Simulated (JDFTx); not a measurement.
BaO: equation of state with RPBE

Crystal: BaO.

```
Ba O
1.0
     0.00000    2.75000    2.75000
     2.75000    0.00000    2.75000
     2.75000    2.75000    0.00000
Ba O
1 1
Direct
  0.00000 0.00000 0.00000
  0.50000 0.50000 0.50000
```

- Program: JDFTx 1.7.0 (patched build)
- Task: equation of state
- Functional: RPBE
- Potentials or basis: PseudoDojo-SR-PBE-0.5-standard
- Cutoff: 1143 eV
- Density cutoff: 9143 eV
- k mesh: 8 × 8 × 8
- Occupations: fermi-dirac, width 0.05 eV
- Spin: no spin polarisation
- Bands: 14
- Density cutoff over wavefunction cutoff: 8
- Max SCF steps: 100
- SCF threshold on the energy: 1e-09 Ha
- Solver of the electrons: scf

```
Equilibrium volume : 22.32 Å³/atom (rough: see the caveat)
Bulk modulus       : 61 GPa (rough)
```

Energy against volume, from the lowest point:
| volume (Å³/atom) | energy (meV/atom) |
| --- | --- |
| 19.549 | 83.91 |
| 19.965 | 58.03 |
| 20.381 | 37.64 |
| 20.797 | 22.08 |
| 21.213 | 10.90 |
| 21.629 | 3.67 |
| 22.045 | 0.00 |

Caveat: the minimum lies near or beyond the end of the volumes run; the potentials were made for another functional, which shifts forces and pressure. The run has no spin-orbit coupling, so splittings on Ba are missing.
